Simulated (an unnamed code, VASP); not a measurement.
## One calculation of Nb2N, two programs

```
Nb N
1.0
     3.15742    0.00000    0.00000
    -1.57871    2.73441    0.00000
     0.00000    0.00000    4.85669
Nb N
2 1
Direct
  0.33333 0.66667 0.74758
  0.66667 0.33333 0.25242
  0.00000 0.00000 0.50000
```

The cell comes from a database or a generator and needn't be the stable form of this composition.

Alike in both runs: task single point; functional PBE; k mesh 10 × 10 × 6; occupations fermi-dirac, width 0.05 eV; no spin polarisation.

|  | VASP | unnamed code |
| --- | --- | --- |
| version | VASP 6.6.1 | unnamed code |
| potentials or method | VASP PAW PBE potentials, release 64 (Nb_sv, N) | unnamed-code PAW |
| plane-wave cutoff (eV) | 520 | 420 |
| valence electrons in the cell | 31 | 31 |

|  | VASP | unnamed code | unnamed code less VASP |
| --- | --- | --- | --- |
| gap on the k mesh at the Fermi level (eV) | none | none | - |
| pressure (GPa) | -3.8 | -3.4 | +0.45 |
| largest component of the traceless stress (GPa) | 0.49 | 0.48 | -0.016 |
| rms of the force components (eV/Å) | 0.114 | 0.112 | -0.0027 |

Atom by atom the forces differ by 0.003 eV/Å (rms over components). A gap of «none» marks a metal or a gap that the smearing closes.

Run times:

|  | VASP | unnamed code |
| --- | --- | --- |
| wall time | not given | 2 s |
| run on | 1 core | 2 threads |
| processor | Intel Xeon 6975P-C (Granite Rapids) | Intel Xeon at 2.7 GHz |
| launch command | `mpirun -np 1 vasp_std > vasp.out` | `dft run input.yaml --threads 2 --pin off --max-ram 5120MiB --backend cpu --events-out ev --progress --plain --runs-dir out` |

Each run was timed once on a host shared with other jobs, which can slow it. A time includes anything else that the run computed. The unnamed code was a development build. These times show the scale of the cost.
